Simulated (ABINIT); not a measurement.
A calculation with ABINIT 10.8.3 (patched build) of TaSe2 (native input, structure from a POSCAR):

File run.abi:

```
# Pseudopotentials
pp_dirpath "./"
pseudos "Ta.GGA_PBE-JTH.xml, Se.GGA_PBE-JTH.xml"

# Structure
structure "poscar:POSCAR"
natom 6

# Plane-wave basis
ecut 19.0
pawecutdg 38.0

# k points
kptopt 1
ngkpt 9 9 2
nshiftk 1
shiftk 0.0 0.0 0.0

# Exchange and correlation
ixc 11

# Bands and occupations
nband 30
occopt 3
tsmear 0.00183747

# SCF cycle
nstep 100
tolvrs 1.0e-9

# Output
iomode 3
prtwf 0
prtden 0
prteig 0
prtebands 0
enunit 1
```

Contents of POSCAR:

```
TaSe2
1.0
    3.4300000000      0.0000000000      0.0000000000
   -1.7150000000      2.9704671350      0.0000000000
    0.0000000000      0.0000000000     12.7100000000
Ta Se
2 4
Direct
    0.0000000000      0.0000000000      0.7500000000  Ta
    0.0000000000      0.0000000000      0.2500000000  Ta
    0.6666666667      0.3333333333      0.8820000000  Se
    0.3333333333      0.6666666667      0.3820000000  Se
    0.6666666667      0.3333333333      0.6180000000  Se
    0.3333333333      0.6666666667      0.1180000000  Se
```

Potentials or basis: JTH PAW PBE v2.0.

Command:

```sh
$ abinit run.abi > log 2>&1
```

Problem. Write the same calculation in another form: ASE script, structure from a P1 CIF.

Solution. As run:

Contents of run.py:

```python
import json, os
import numpy as np
from ase.units import GPa
from ase.calculators.abinit import Abinit, AbinitProfile
from ase.io import read

atoms = read('TaSe2.cif')

profile = AbinitProfile(command='abinit', pp_paths=[os.path.abspath('pseudos')])
params = dict(
    pps='pawxml', xc='PBE',
    ecut=517.0163,
    pawecutdg=1034.0327,
    kptopt=1,
    ngkpt=[9, 9, 2],
    nshiftk=1,
    shiftk=[0.0, 0.0, 0.0],
    ixc=11,
    nband=30,
    occopt=3,
    tsmear=0.05,
    nstep=100,
    tolvrs=1e-09,
    prtwf=0,
    prtden=0,
)

atoms.calc = Abinit(profile=profile, directory='run', **params)
energy = atoms.get_potential_energy()
forces = atoms.get_forces()
stress = atoms.get_stress()
print(f'energy {energy:.6f} eV')
print('forces (eV/A)')
print(np.round(forces, 5))
print('stress (GPa, Voigt, tension positive)', np.round(stress / GPa, 4))
json.dump(dict(energy=energy, forces=forces.tolist(), stress=stress.tolist(), cell=atoms.cell.tolist(), frac=atoms.get_scaled_positions(wrap=False).tolist()), open('results.json', 'w'))
```

File TaSe2.cif:

```cif
data_TaSe2
_cell_length_a 3.43000000
_cell_length_b 3.43000000
_cell_length_c 12.71000000
_cell_angle_alpha 90.00000000
_cell_angle_beta 90.00000000
_cell_angle_gamma 120.00000000
_space_group_name_H-M_alt 'P1'
_space_group_name_Hall 'P 1'
_space_group_IT_number 1
loop_
_space_group_symop_operation_xyz
'x,y,z'
loop_
_atom_site_label
_atom_site_type_symbol
_atom_site_symmetry_multiplicity
_atom_site_Wyckoff_symbol
_atom_site_fract_x
_atom_site_fract_y
_atom_site_fract_z
_atom_site_occupancy
Ta1 Ta 1 a 0.0000000000 0.0000000000 0.7500000000 1
Ta2 Ta 1 a 0.0000000000 0.0000000000 0.2500000000 1
Se1 Se 1 a 0.6666666667 0.3333333333 0.8820000000 1
Se2 Se 1 a 0.3333333333 0.6666666667 0.3820000000 1
Se3 Se 1 a 0.6666666667 0.3333333333 0.6180000000 1
Se4 Se 1 a 0.3333333333 0.6666666667 0.1180000000 1
```

Potentials or basis: JTH PAW PBE v2.0.

Launch:

```bash
$ python run.py
```

Both were run:

|  | native input, structure from a POSCAR | ASE script, structure from a P1 CIF |
| --- | --- | --- |
| Pressure | 3.1 GPa | 3.1 GPa |
| Largest force | 0.062 eV/Å | 0.062 eV/Å |
| Band gap on the k mesh | none (metal or under the smearing width) | none (metal or under the smearing width) |
| Valence electrons inside the program's atomic spheres | Ta 10.52; Se 4.01 | Ta 10.52; Se 4.01 |

Keys that steer only the numerical path or the files written may differ.

Caveat: this functional lacks dispersion, which binds the layers, so the pressure and a relaxed spacing across them are unreliable.

Run times: of two timed runs behind this (PBE single point; inputs of 6 atoms), the shorter took 1.7 min of wall time and the longer 1.8 min, on one thread of Arm Neoverse V2. The hosts were shared, so the times are rough.
